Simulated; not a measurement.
HgS:

```
Hg S
1.0
     0.00000    2.92585    2.92585
     2.92585    0.00000    2.92585
     2.92585    2.92585    0.00000
Hg S
1 1
Cartesian
  0.0000 0.0000 0.0000
  4.3888 4.3888 4.3888
```

Measurements of this composition are mostly on another form, of space group No. 152.

Base run:

- Program: an electronic-structure code
- Functional: r2SCAN
- Potentials or basis: all-electron LAPW, scalar-relativistic
- Cutoff: 249 eV (chosen from the basis error)
- Basis error allowed: 0.001 eV/atom
- k mesh: 8 × 8 × 8
- Occupations: fermi-dirac, width 0.05 eV
- Spin: no spin polarisation

Its results: pressure 2.5 GPa.

Problem. The run is repeated on the same cell with these changes: functional from r2SCAN to RPBE. What comes out?

Solution. Pressure 6.5 GPa.

Time and hardware: of two timed runs behind this (inputs of 2 atoms), the shorter took 20 s of wall time and the longer 25 s, on one thread of Arm Neoverse V2. The hosts were shared, so the times are rough. The program was a development build.
